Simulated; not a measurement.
A plane-wave DFT run (scalar-relativistic PAW potentials unless the input names others): input and command.

```yaml
crystal:
  lattice:
    - [3.2024995635, 0.0, 0.0]
    - [-1.6012497817, 4.2232001595, 0.0]
    - [0.0, 0.0, 27.4592506126]
  atoms:
    - { symbol: Si, position: [0.4301706655, 0.8603413311, 0.3095495984] }
    - { symbol: W, position: [0.1437589316, 0.2875178631, 0.3456484327] }
    - { symbol: Si, position: [0.8573471976, 0.7146943951, 0.381747267] }
    - { symbol: Si, position: [0.573929597, 0.1478591941, 0.417468726] }
    - { symbol: W, position: [0.2863056689, 0.5729024327, 0.4534828055] }
    - { symbol: Si, position: [0.0004915842, 0.0014536432, 0.4900916004] }
    - { symbol: Si, position: [0.7142792439, 0.4291257203, 0.5272423728] }
    - { symbol: W, position: [0.424491612, 0.8497813231, 0.5588530578] }
    - { symbol: Si, position: [0.1337027716, 0.2688372983, 0.5941379136] }
    - { symbol: F, position: [0.7638495353, 0.6274939497, 0.700064565] }
    - { symbol: H, position: [1.072793963, 0.6776456354, 0.6956748158] }
basis:
  ecutwfc: 420
  ecutrho_ratio: 2
kpoints:
  mp_grid: { grid: [10, 7, 1] }
hamiltonian:
  xc: pbesol
scf:
  occupations: { method: gaussian, width: 0.1 }
  max_iter: 60
output:
  forces: true
  eigenvalues: true
efield:
  axis: 3
  dipole_correction: true
  ramp_width: 0.04
```

```bash
dft run input.yaml --threads 2 --pin off --max-ram 5120MiB --backend cpu --events-out ev --progress --plain --runs-dir out
```

Abridged log:
```
Pseudopotentials: kind: paw
Pseudopotential: Si, paw, valence charge 4, recommended cutoff 420 eV (normal)
Pseudopotential: W, paw, valence charge 14, recommended cutoff 420 eV (normal)
Pseudopotential: F, paw, valence charge 7, recommended cutoff 420 eV (normal)
Pseudopotential: H, paw, valence charge 1, recommended cutoff 420 eV (normal)
Functional definition: PBEsol
Crystal: 11 atoms, lattice volume = 371.381 Å³
Basis set: ecut = 420 eV, 7309 PW (Γ), exchange–correlation on 36×60×320 points (8 copies of the dense FFT grid, shifted against one another)
Bands: 48, of which v1, the nominal top of the filled ones, is band 37 counted from 1 (36 counted from 0)
Symmetry: 1 space group operations
Space group: P1 (ITA 1), of the structure as read, at distance tolerance 7.2e-5 Å
k-points: 36 of 70 (time reversal used)
Initial density: superposition of atomic densities (neutral atoms: chi_scale 0, normalization atom), corrected by the library's trained network
Initial wavefunctions: pseudopotential atomic-orbital guess
Functional: x = pbesol(κ = 0.804, μ = 0.12345679), c = pbesol(β = 0.046)
SCF iter   1: F=—  HF=-35314.761781 eV  |F-HF|=—  |Δ(HF+E_count)|=         —  Δρ=4.22e-3  dr2=2.03e-1  ethr=1.77e-3  p=-0.051 e·Å  D=-2.47e-2 V/Å  ΔV_dip=0.68 eV  dr2_dipole=4.35e-2  V_vac-E_F(+/−)=5.63/4.96 eV  ⟨swp⟩=11.2  Hψ=10451  notcnv=0  defer=23
efield: sawtooth ramp at fractional position 0.9848 (placed from the atoms, in the widest stretch of the axis that holds none; the zero of the levels goes with the place), width 0.0400; the density the first Hamiltonian is built on has a dipole p = -0.051 e·Å; the dipole correction subtracts the counter field D = -2.47e-2 V/Å, which shifts the + side's vacuum level by +0.68 eV against the − side's; the planar-averaged density in the ramp window peaks in size at 8.0e-5 e/Å³
SCF iter   2: F=—  HF=-35314.757260 eV  |F-HF|=—  |Δ(HF+E_count)|=   4.52e-3  Δρ=2.60e-3  dr2=1.11e-1  ethr=2.74e-4  p=-0.042 e·Å  D=-2.06e-2 V/Å  ΔV_dip=0.56 eV  dr2_dipole=2.58e-2  V_vac-E_F(+/−)=5.64/5.08 eV  ⟨swp⟩=2.1  Hψ=3078  notcnv=0  defer=116
SCF iter   3: F=—  HF=-35314.744342 eV  |F-HF|=—  |Δ(HF+E_count)|=   1.29e-2  Δρ=8.41e-4  dr2=4.71e-3  ethr=1.49e-4  p=-0.038 e·Å  D=-1.84e-2 V/Å  ΔV_dip=0.50 eV  dr2_dipole=1.83e-4  V_vac-E_F(+/−)=5.57/5.06 eV  ⟨swp⟩=2.0  Hψ=2586  notcnv=0  defer=116
SCF iter   4: F=—  HF=-35314.743321 eV  |F-HF|=—  |Δ(HF+E_count)|=   1.02e-3  Δρ=2.54e-4  dr2=3.50e-4  ethr=6.37e-6  p=-0.038 e·Å  D=-1.86e-2 V/Å  ΔV_dip=0.51 eV  dr2_dipole=3.80e-5  V_vac-E_F(+/−)=5.58/5.07 eV  ⟨swp⟩=3.2  Hψ=3069  notcnv=0  defer=116
SCF iter   5: F=—  HF=-35314.743300 eV  |F-HF|=—  |Δ(HF+E_count)|=   2.07e-5  Δρ=6.77e-5  dr2=1.36e-5  ethr=4.73e-7  p=-0.038 e·Å  D=-1.85e-2 V/Å  ΔV_dip=0.51 eV  dr2_dipole=6.29e-8  V_vac-E_F(+/−)=5.58/5.07 eV  ⟨swp⟩=2.4  Hψ=2615  notcnv=0  defer=116
SCF iter   6: F=—  HF=-35314.743103 eV  |F-HF|=—  |Δ(HF+E_count)|=   1.98e-4  Δρ=3.17e-5  dr2=3.30e-6  ethr=1.83e-8  p=-0.038 e·Å  D=-1.86e-2 V/Å  ΔV_dip=0.51 eV  dr2_dipole=8.12e-8  V_vac-E_F(+/−)=5.59/5.07 eV  ⟨swp⟩=3.6  Hψ=3704  notcnv=0  defer=79
SCF iter   7: F=—  HF=-35314.743103 eV  |F-HF|=—  |Δ(HF+E_count)|=   4.25e-7  Δρ=9.18e-6  dr2=3.13e-7  ethr=4.45e-9  p=-0.038 e·Å  D=-1.86e-2 V/Å  ΔV_dip=0.51 eV  dr2_dipole=1.68e-9  V_vac-E_F(+/−)=5.59/5.07 eV  ⟨swp⟩=2.6  Hψ=2551  notcnv=0  defer=72
SCF iter   8: F=-35314.743103 eV  HF=-35314.743103 eV  |F-HF|=1.00e-8  |Δ(HF+E_count)|=   1.37e-7  Δρ=2.54e-6  dr2=3.48e-8  ethr=1.35e-10  p=-0.038 e·Å  D=-1.86e-2 V/Å  ΔV_dip=0.51 eV  dr2_dipole=3.21e-10  V_vac-E_F(+/−)=5.59/5.07 eV  ⟨swp⟩=18.0  Hψ=10135  notcnv=0
SCF 1 converged in 8 iterations: F = -35314.743103 eV  dr2 = 3.48e-8
SCF converged after 8 iterations
Free energy (F): -35314.743103 eV
Harris-Foulkes:  -35314.743103 eV  (|F-HF|=1.00e-8)
Internal energy: -35314.729277 eV  (E = F + TS)
E sigma→0 (E₀):  -35314.736190 eV
Entropy (-TS):   -0.013826 eV (-1.257 meV/atom)
Fermi energy:    2.000025 eV
Dipole field:    D = -0.018610 V/Å  (p = -0.038195 e·Å, saw-weighted, corrected)
Work function:   Φ+ = 5.5860 eV   Φ− = 5.0747 eV
Levels:          The Fermi level and band energies are counted from a zero that moves with the ramp; work functions are not
Vacuum region:   at the solve's end the planar-averaged density reaches -8.45e-5 e/Å³ inside the ramp window [0.9484, 0.0612] (bound 1e-5 e/Å³)
--- Forces (eV/Å), atoms counted from 1 ---
  atom   1  Si    -0.00819543     0.17698372     0.58594218
  atom   2  W      0.00587958     0.06472797     0.78341509
  atom   3  Si    -0.00889647    -0.07862884    -0.90786301
  atom   4  Si     0.00368607    -0.16231991    -0.45025848
  atom   5  W      0.00133897     0.00036861     0.00270500
  atom   6  Si    -0.00061673    -0.00161860    -0.00174507
  atom   7  Si    -0.00106936     0.00407537     0.00631840
  atom   8  W     -0.00501347     0.00607787    -0.00124357
  atom   9  Si     0.00892100    -0.01082265    -0.01754213
  atom  10  F     -0.00813804     0.00247833     0.00484749
  atom  11  H      0.01221817    -0.00197687    -0.00446462
```

Task: What should be changed?

Result: The fault is a density cutoff too low for products of the waves, which reach up to 4 times the waves' cutoff (basis.ecutrho_ratio: not typed → 2, the first being the value of the sound run). Setting it back cures it. The log, from which this was withheld above, says: «Warning: basis.ecutrho_ratio = 2 (ecutrho = 840 eV) is below the records' recommended 1680 eV» «WARN: efield: at this solve's end the planar-averaged density reaches -8.45e-5 e/Å³ inside the ramp window [0.9484, 0.0612] (bound 1e-5 e/Å³); the window's nearer edge stands 6.82 Å from this solve's nearest atom along the axis. Its work functions, free energy, forces, stress, dipole, levels and responses can be off, and this figure does not tell by how much. A short vacuum …» «settings of this run that can trade accuracy for cost: basis.ecutrho_ratio < 4. Do not mix this run's numbers with those of runs without the same settings; the input reference describes each key» The run converged all the same, with an energy at zero smearing 1.69 meV/atom below the reference's, largest force 0.911 eV/Å, no gap on the mesh, so convergence alone doesn't show that an input is right. A reference run on usual settings, whose relaxation ended at this geometry, converged, and the end of its own relaxation has largest force 0.911 eV/Å (on an atom or along a direction that it held fixed), no gap on the mesh.

The run took 16 s on 2 threads of Intel(R) Xeon(R) 6975P-C (Granite Rapids), on a shared host, peak memory 0.82 GiB.